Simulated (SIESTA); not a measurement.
## TaRu under changes of volume

One of the cells (16.185 Å³/atom); the others are scaled copies at fixed shape and fractional positions:

```
Ta Ru
1.0
     3.18700    0.00000    0.00000
     0.00000    3.18700    0.00000
     0.00000    0.00000    3.18700
Ta Ru
1 1
Direct
  0.50000 0.50000 0.50000
  0.00000 0.00000 0.00000
```

| Item | Value |
| --- | --- |
| Program | SIESTA 5.4.2 |
| Functional | LDA |
| Potentials or basis | PseudoDojo 0.4 standard (LDA files) |
| Basis | DZP (energy shift 0.003 Ry; two zetas on semicore shells) |
| Grid cutoff | 800 Ry |
| Energy shift | 0.003 Ry |
| k mesh | 8 × 8 × 8 |
| Occupations | fermi-dirac, width 0.05 eV |
| Spin | no spin polarisation |

```csv
volume (Å³/atom),energy over the lowest point (meV/atom),pressure (GPa)
15.214,0.00,0.9
15.538,4.51,-5.1
15.861,20.44,-10.4
16.185,46.52,-15.2
16.509,81.75,-19.4
16.833,125.08,-23.2
17.156,?,?
```

Task: What does the run at 17.156 Å³/atom give?

Result: Energy over the lowest point 175.65 meV/atom; pressure -26.7 GPa.

Worked out: A Birch-Murnaghan fit of order 3 (a polynomial in V^(-2/3)) to the other rows has its minimum at 15.26 Å³/atom with B0 = V·E''(V) = 294 GPa and B' = 4.4. It gives 175.48 meV/atom at 17.156 Å³/atom, against the run's 175.65, and -dE/dV = -26.7 GPa, against -26.7.

Energies are extrapolated to zero smearing.

Caveats: short orbitals over semicore shells can move pressures by several GPa; the basis of atomic orbitals isn't converged, which shifts pressures, moduli and gaps.

Run times: 7 timed runs behind this (LDA single point; inputs of 2 atoms) needed 89 s to 1.8 min of wall time each (median 92 s), on one thread of Arm Neoverse V1. Launch command of the longest: `siesta < TaRu.fdf > TaRu.out 2>&1`. The hosts were shared with other jobs, which can slow a run.
